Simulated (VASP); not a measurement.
Crystal: AlClO.

```
Al Cl O
1.0
     3.14144    0.00000    0.00000
     0.00000    3.61902    0.00000
     0.00000    0.00000    7.92599
Al Cl O
2 2 2
Direct
  0.50000 0.00000 0.89637
  0.00000 0.50000 0.10363
  0.00000 0.00000 0.68555
  0.50000 0.50000 0.31445
  0.50000 0.50000 0.95139
  0.00000 0.00000 0.04861
```

The cell comes from a database or a generator and needn't be the stable form of this composition.

```yaml
Program: VASP 6.6.1
Task: relaxation of cell and atoms
Functional: LDA
Potentials_or_basis: VASP PAW LDA potentials, release 64 (Al, Cl, O)
Cutoff: 600 eV
k_mesh: 8 × 6 × 4
Occupations: gaussian, width 0.02 eV
Spin: no spin polarisation
```

At the start: pressure -2.5 GPa; volume 15.02 Å³/atom.

Question: How do energy, volume and symmetry change on relaxing?

Answer: Over 22 steps the energy falls by 4.5 meV/atom and the volume is 14.22 Å³/atom (-5.3 %); space group Pmmn (No. 59, to 0.05 Å).

Step by step:
```
step  energy change (eV)  largest force (eV/Å)  pressure (GPa)  volume (Å³)
   1              0.0000                0.1138           -2.47        90.11
   2             -0.0057                0.2778            1.93        87.13
   3             -0.0141                0.1033           -0.06        88.41
   4             -0.0152                0.0662           -0.06        88.27
   5             -0.0157                0.0774           -0.04        88.00
   6             -0.0158                0.0674           -0.05        88.07
   7             -0.0165                0.0362           -0.06        87.96
   8             -0.0179                0.0654           -0.08        87.62
   9             -0.0168                0.2479           -0.08        86.95
  10             -0.0181                0.1136           -0.08        87.42
  11             -0.0186                0.1086           -0.09        87.34
  12             -0.0200                0.0945           -0.08        87.10
  13             -0.0224                0.0682           -0.08        86.62
  14             -0.0253                0.0476           -0.06        85.65
  15             -0.0210                0.0867            0.16        83.71
  16             -0.0256                0.0500            0.01        85.27
  17             -0.0263                0.0407           -0.01        85.29
  18             -0.0265                0.0639           -0.03        85.31
  19             -0.0267                0.0078            0.02        85.30
  20             -0.0267                0.0105            0.03        85.29
  21             -0.0267                0.0058           -0.02        85.32
  22             -0.0267                0.0041           -0.04        85.33
```

Final structure:
```yaml
crystal:
  lattice:
    - [3.11180, 0.00000, 0.00000]
    - [0.00000, 3.60084, 0.00000]
    - [0.00000, 0.00000, 7.61496]
  atoms:
    - { symbol: Al, position: [0.50000, 0.00000, 0.89250] }
    - { symbol: Al, position: [0.00000, 0.50000, 0.10750] }
    - { symbol: Cl, position: [0.00000, 0.00000, 0.67417] }
    - { symbol: Cl, position: [0.50000, 0.50000, 0.32583] }
    - { symbol: O, position: [0.50000, 0.50000, 0.94944] }
    - { symbol: O, position: [0.00000, 0.00000, 0.05056] }
```

Timing: the LDA cell relaxation behind this (6 atoms in its input) took 12 min of wall time on one MPI rank of Intel Xeon 6975P-C (Granite Rapids). The command was `mpirun -np 1 vasp_std > vasp.out`. The host was shared with other jobs.
